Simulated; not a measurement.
Level of theory: DFT r2SCAN, scalar-relativistic, plane waves, PAW. All cells share a 500 eV cutoff and Γ-centred k meshes spaced at most 0.3 Å⁻¹ (0.19 for metals, 2π included).

These are static lattice energies at zero pressure. Larger cells and other orderings weren't all tried, so the list isn't exhaustive. The k mesh leaves about 4 meV/atom of noise in metals. No run is spin-polarised.

6 distinct structures were compared, and only named types are asked about.

Problem. Which is lower for GaAs, the zinc blende or the wurtzite structure, and by how much?

Solution. The zinc blende structure, by 10 meV/atom. It takes 22.7 Å³/atom against 22.7.

Problem. Which is lower for GaAs, the CuAu (L1_0) or the wurtzite structure, and by how much?

Solution. The wurtzite structure, by 768 meV/atom. It takes 22.7 Å³/atom against 18.6.

Problem. Which is lower for GaAs, the rock salt or the zinc blende structure, and by how much?

Solution. The zinc blende structure, by 418 meV/atom. It takes 22.7 Å³/atom against 18.9.

Run times: 18 of the runs behind this (r2SCAN cell relaxation; inputs of 2 to 16 atoms) took 3.3 s to 10 min of wall time each (median 17 s), on 1 to 8 threads of various AMD EPYC, Arm Neoverse and Intel Xeon processors (where recorded). Some hosts were shared, and the program was a development build.
